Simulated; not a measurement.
Calculated with an electronic-structure code: LaAs, settings compared

Run with:

```bash
dft run input.yaml --threads 1 --pin off --max-ram 2560MiB --backend cpu --events-out ev --progress --plain --runs-dir out
```

The input file (plane waves):

```yaml
crystal:
  lattice:
    - [0.0, 3.087077, 3.087077]
    - [3.087077, 0.0, 3.087077]
    - [3.087077, 3.087077, 0.0]
  atoms:
    - { symbol: La, position: [0.0, 0.0, 0.0] }
    - { symbol: As, position: [0.5, 0.5, 0.5] }
  symmetry: { tolerance: 0.0003 }
kpoints:
  mp_grid: { grid: [5, 5, 5], shift: [0, 0, 0] }
magnetization:
  spin_polarized: false
scf:
  occupations: { method: fermi_dirac, width: 0.1258 }
hamiltonian:
  pseudopotentials: { kind: paw }
  xc: pbe
basis:
  ecutwfc: 420
output:
  forces: true
  stress: true
  eigenvalues: true
  write_density: true
  write_potential: true
  elf: true
  volumetric_format: npy
relax:
  max_steps: 40
  cell: {}
```

Origin of the cell: a database entry, scaled a little.

Output of this run (shortened):

```
Pseudopotentials: kind: paw
Pseudopotential: La, paw, valence charge 11, recommended cutoff 420 eV (normal), La.paw
Pseudopotential: As, paw, valence charge 15, recommended cutoff 420 eV (normal), As.paw
Functional definition: PBE
  exchange = pbe_x(kappa = kappa, mu = beta*pi^2/3)
  correlation = pbe_c(beta = beta)
Crystal: 2 atoms, lattice volume = 58.840 Å³
Basis set: ecut = 420 eV, 1139 PW (Γ), exchange–correlation on 60×60×60 points (8 copies of the dense FFT grid, shifted against one another)
Bands: 17, of which v1, the nominal top of the filled ones, is band 13 counted from 1 (12 counted from 0)
Symmetry: 48 space group operations
Space group: Fm-3m (ITA 225), of the structure as read, at distance tolerance 1.2e-3 Å
k-points: 10 of 125
[… 4 lines left out …]
Initial density: superposition of atomic densities (neutral atoms: chi_scale 0, normalization atom), corrected by the library's trained network
Functional: x = pbe(κ = 0.804, μ = 0.219515), c = pbe(β = 0.066725)
SCF iter   1: F=—  HF=-11109.356553 eV  Δρ=8.52e-4  dr2=5.55e-4
SCF iter   2: F=—  HF=-11109.355953 eV  Δρ=3.92e-4  dr2=7.13e-5
SCF iter   3: F=—  HF=-11109.355991 eV  Δρ=1.40e-4  dr2=9.22e-6
SCF iter   4: F=—  HF=-11109.355996 eV  Δρ=5.98e-5  dr2=2.03e-6
SCF iter   5: F=—  HF=-11109.355997 eV  Δρ=1.80e-5  dr2=2.85e-7
SCF iter   6: F=-11109.355997 eV  HF=-11109.355997 eV  Δρ=5.56e-6  dr2=2.38e-8
relax step   1: F+E_penalty+E_count = -11109.355997 eV  Δ(F+E_penalty+E_count) = +0.000e0 eV  max|allowed force component| = 0.0 eV/Å  Δτ_max = 0.0000 Å  P = +0.660 GPa  Ω = 58.840 Å³  (6 SCF […]
relax step   2: F+E_penalty+E_count = -11109.356215 eV  Δ(F+E_penalty+E_count) = -2.180e-4 eV  max|allowed force component| = 0.0 eV/Å  Δτ_max = 0.0000 Å  P = -0.559 GPa  Ω = 59.956 Å³  energ […]
relax step   3: F+E_penalty+E_count = -11109.357168 eV  Δ(F+E_penalty+E_count) = -9.528e-4 eV  max|allowed force component| = 0.0 eV/Å  Δτ_max = 0.0000 Å  P = -0.008 GPa  Ω = 59.439 Å³  energ […]
relax step   4: F+E_penalty+E_count = -11109.357200 eV  Δ(F+E_penalty+E_count) = -3.208e-5 eV  max|allowed force component| = 0.0 eV/Å  Δτ_max = 0.0000 Å  P = -0.008 GPa  Ω = 59.439 Å³  stress off target by 8.09e-3 GPa […]
SCF 4 converged in 6 iterations: F = -11109.357200 eV  dr2 = 5.88e-13
basis re-selected at this cell: Δ(F+E_penalty+E_count) = -3.208e-5 eV, ΔP = +0.000 GPa vs the last step (what re-selecting the basis moved, of the pressure what is left beyond the Pulay corre […]
SCF converged after 6 iterations
Free energy (F): -11109.357200 eV
Harris-Foulkes:  -11109.357200 eV  (|F-HF|=3.64e-12)
Internal energy: -11109.330663 eV  (E = F + TS)
E sigma→0 (E₀):  -11109.343932 eV
Entropy (-TS):   -0.026537 eV (-13.268 meV/atom)
Fermi energy:    9.766798 eV
--- Per-component energies (eV) ---
  E_band       = -273.427935
  E_kinetic    = 294.684765
  E_local      = -2259.445392  (includes V_loc(G=0)·N_el)
  E_nonlocal   = -574.949963
  E_hartree    = 1162.746673
  E_xc         = -218.807634
  E_vxc        = -227.132120  (∫ρ·V_xc dr)
  E_paw        = -7251.960643  (= ΣΔE_a)
  E_vpaw       = 167.921394  (= ΣTr[D̂ρ^β])
  E_aug_tail   = 0.000009  (compensation charges beyond the density's cutoff)
  E_ewald      = -2261.598478
  E_smearing   = -0.026537  (= −TS)
  Σ components = -11109.357200   (vs F -11109.357200, Δ=0.00e0)
--- Forces (eV/Å), atoms counted from 1 ---
  atom   1  La    -0.000000     0.000000     0.000000
  atom   2  As     0.000000    -0.000000    -0.000000
  max |Σ_I F_I| component: 0.0 eV/Å
--- Stress (GPa, compression-positive) ---
       -0.008091      -0.000000      -0.000000
       -0.000000      -0.008091      -0.000000
       -0.000000      -0.000000      -0.008091
  P = ⅓ Tr σ = -0.0081 GPa (-0.081 kbar)
--- Relaxed structure (3 steps of the walk, 3 accepted, 1 SCFs on fresh bases) ---
  F+E_penalty+E_count = -11109.357200 eV   max|allowed force component| = 0.0 eV/Å   (the final SCF, on the basis selected at the relaxed cell)
  cell:  # Å, volume = 59.4388 Å³
    - [0.0, 3.097515, 3.097515]
    - [3.097515, 0.0, 3.097515]
    - [3.097515, 3.097515, 0.0]
  atoms:
    - { symbol: La, position: [0.0, 0.0, 0.0] }
    - { symbol: As, position: [0.5, 0.5, 0.5] }
```

The same input was run again with these changes:

1. `basis.ecutwfc` 420 → "14.7 Ry"
2. `scf.algorithm` default → direct_min
3. `basis.xc_grid` default → 1
4. `scf.initial_density.chi_scale` default → 0.3; `scf.occupations.width` 0.1258 → default; `scf.occupations.method` fermi_dirac → tetrahedron; `hamiltonian.hubbard` default → { sites: [{ species: La, l: f, u_eff: 3.0 }], double_counting: fll }

| run | end | SCF iterations | volume (Å³/atom) | max force component (eV/Å) | moment (μB) | ΔE(σ→0) (meV/atom) |
| --- | --- | --- | --- | --- | --- | --- |
| base | converged | 23 | 29.72 | 0.000 | – | 0 |
| 1 | relaxation steps ran out | 175 | – | – | – | – |
| 2 | converged | 19 | 29.72 | 0.000 | – | 0.00 |
| 3 | converged | 23 | 29.72 | 0.000 | – | 0.00 |
| 4 | converged | 36 | 29.98 | 0.000 | – | – |

Energies are compared only where functional, datasets, charge and starting cell are the same.

Caveats of the base run: no spin-orbit coupling, though heavy elements are present; the k mesh is coarse if the cell is a metal; the relaxation held the start's symmetry, so the end may be a saddle point.

Run 4: forces and stress under tetrahedra may miss the slope of the energy.

The base run ran for 4.4 s on 1 thread of Arm Neoverse V1, with other jobs on the host, peak memory 0.32 GiB, from the program's own first density.
